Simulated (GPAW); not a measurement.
InPd:

```xyz
2
Lattice="3.2719 0.0000 0.0000 0.0000 3.2719 0.0000 0.0000 0.0000 3.2719" Properties=species:S:1:pos:R:3 pbc="T T T"
In    0.0000    0.0000    0.0000
Pd    1.6359    1.6359    1.6359
```

The cell comes from a database or a generator and needn't be the stable form of this composition.

* Program: GPAW 26.7.0
* Task: relaxation of cell and atoms
* Functional: PBEsol
* Potentials or basis: PAW data sets generated in the run's folder for this functional
* Cutoff: 600 eV
* Basis: pw
* k mesh: 8 × 8 × 8
* Occupations: fermi-dirac, width 0.05 eV
* Spin: no spin polarisation

At the start: pressure -3.1 GPa; volume 17.51 Å³/atom.

Where does the relaxation end?

Over 3 steps the energy falls by 4.1 meV/atom and the volume is 17.08 Å³/atom (-2.5 %); space group Pm-3m (No. 221, to 0.05 Å).

Step by step:
```
step  energy change (eV)  largest force (eV/Å)  pressure (GPa)  volume (Å³)
   1              0.0000                0.0000           -3.14        35.03
   2             -0.0042                0.0000           -2.23        34.77
   3             -0.0082                0.0000            0.11        34.16
```

Final structure:
```
CELL_PARAMETERS angstrom
3.24476 0.00000 0.00000
0.00000 3.24476 0.00000
0.00000 0.00000 3.24476
ATOMIC_POSITIONS crystal
In 0.00000 0.00000 0.00000
Pd 0.50000 0.50000 0.50000
```

Caveat: the real-space grid changes only in steps as the cell moves.

The PBEsol cell relaxation behind this (2 atoms in its input) took 44 s of wall time on one thread of Arm Neoverse V2. The host was shared with other jobs.
